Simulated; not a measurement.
**BeS: the effect of functional**

Crystal: BeS.

```
CELL_PARAMETERS angstrom
0.00000 2.37550 2.37550
2.37550 0.00000 2.37550
2.37550 2.37550 0.00000
ATOMIC_POSITIONS crystal
S 0.75000 0.75000 0.75000
Be 0.00000 0.00000 0.00000
```

The cell isn't the ideal one: volume scaled by 0.94.

Alike in all runs:

| Property | Result |
| --- | --- |
| Program | unnamed code |
| Task | single point |
| Potentials or basis | all-electron LAPW, scalar-relativistic |
| Basis error allowed | 0.001 eV/atom |
| k mesh | 9 × 9 × 9 |
| Occupations | fermi-dirac, width 0.05 eV |
| Spin | no spin polarisation |

```tsv
functional	cutoff	gap on the mesh (eV)	pressure (GPa)
LDA	237 eV (chosen from the basis error)	?	?
PBEsol	236 eV (chosen from the basis error)	2.88	5.8
r2SCAN	235 eV (chosen from the basis error)	3.52	8.2
```

Task: What does the run with functional LDA give?

Result: gap on the mesh 2.86 eV; pressure 3.0 GPa.

Caveats: an odd mesh through Γ misses points on the zone boundary, where band edges often lie.

Wall time of the runs with 2 atoms in the input: PBEsol single point, 12 s; LDA single point, 12 s; r2SCAN single point, 13 s. They ran on one thread of Intel Xeon at 2.5 GHz (Skylake/Cascade Lake). Each time covers all that its run computed. The hosts were shared, so the times are rough. The program was a development build.
